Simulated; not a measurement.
# A series in volume per atom on TaN

Periodic Kohn-Sham DFT of a crystal at fixed atoms; pressure and stress are positive in compression; the energy is the free energy less that of spherical unpolarised free atoms; site moments are those in the method's own spheres, positive along +z. The results are calculated, by an electronic-structure code.

Cell of the first row (space group P6_3/mmc, No. 194):
```
cell vectors (Å)
   2.9858     0.0000     0.0000
  -1.4929     2.5858     0.0000
   0.0000     0.0000     4.8176
atoms (fractions of the cell vectors)
Ta  0.00000  0.00000  0.00000
Ta  0.00000  0.00000  0.50000
N   0.33333  0.66667  0.25000
N   0.66667  0.33333  0.75000
```

Settings of every row: method all-electron LAPW; functional PBE; relativity scalar; k mesh 9x9x5; filling fermi-dirac; smearing width 0.01 eV; basis error target 0.5 meV/atom; nucleus gaussian.

Atom start moment: 0 on all atoms.

Limits: all rows lie far from zero pressure; no spin-orbit coupling on heavy atoms.

Limits of some rows: cell far from its zero-pressure volume (row 1).

| row | volume per atom (Å³) | energy less free atoms (eV/atom) | pressure (GPa) |
| --- | --- | --- | --- |
| 1 | 9.299 | -9.0233 | 95.934 |
| 2 | 9.496 | -9.1334 | 82.502 |
| 3 | 9.694 | -9.2276 | 70.286 |
| 4 | 9.793 | -9.2692 | 64.594 |
| 5 | 9.892 | -9.3074 | 59.163 |
| 6 | 9.991 | -9.3423 | 53.982 |
| 7 | 10.09 | -9.3741 | 49.038 |
| 8 | 10.288 | ? | ? |
| 9 | 10.486 | -9.4728 | 31.432 |

Question: what energy less free atoms and pressure should row 8 give?

Worked fit of energy less free atoms. Take u = (V_r/V)^(2/3) − 1 with V_r = 9.8425 Å³ an atom, which is twice the finite (Eulerian) strain; such expansions in the strain, on which the Birch-Murnaghan equation of state is built, carry the rest volume and the bulk modulus. The shown rows have u = 0.03859, 0.02418, 0.01019, 0.00337, -0.00334, -0.00993, -0.01642, -0.04134. Least squares give energy less free atoms = −9.28878 + 5.6886 × u + 30.392 × u² + 11.4 × u³ eV/atom; a parabola predicts inner rows, each left out in turn, worse (root mean square 0.00019 against 0.0001 eV/atom). The rows lie off it by 0.0000, -0.0001, 0.0000, 0.0001, 0.0000, 0.0000, -0.0001, 0.0000. The withheld row has u = -0.02908, so the fit gives −9.28878 + 5.6886 × (-0.02908) + 30.392 × (-0.02908)² + 11.4 × (-0.02908)³ = -9.4288 eV/atom.

The calculation gave -9.4289 eV/atom. The fit lies 0.0001 eV/atom (0.022 % of the column's range) above it, one unit of the last digit.

Worked fit of pressure. Take u = (V_r/V)^(2/3) − 1 with V_r = 9.8425 Å³ an atom, which is twice the finite (Eulerian) strain; such expansions in the strain, on which the Birch-Murnaghan equation of state is built, carry the rest volume and the bulk modulus. The shown rows have u = 0.03859, 0.02418, 0.01019, 0.00337, -0.00334, -0.00993, -0.01642, -0.04134. Least squares give pressure = 61.8398 + 809.196 × u + 1853.95 × u² + 1776 × u³ GPa; a parabola predicts inner rows, each left out in turn, worse (root mean square 0.029 against 0.013 GPa). The rows lie off it by 0.004, -0.013, 0.006, 0.006, 0.005, -0.004, -0.007, 0.001 (root mean square 0.0066 GPa). The withheld row has u = -0.02908, so the fit gives 61.8398 + 809.196 × (-0.02908) + 1853.95 × (-0.02908)² + 1776 × (-0.02908)³ = 39.832 GPa.

The calculation gave 39.822 GPa. The fit lies 0.010 GPa (0.016 % of the column's range) above it; its largest miss of a shown row is 0.013 GPa.

Run times: 9 timed runs behind this (inputs of 4 atoms) took 72 to 93 s of wall time each (median 75 s), on one thread of various Arm Neoverse and Intel Xeon processors. Launch command: `dft run input.yaml --threads 1 --pin off --max-ram 4096MiB --backend cpu --events-out ev --progress --plain --runs-dir out`. The hosts were shared, and the program was a development build.
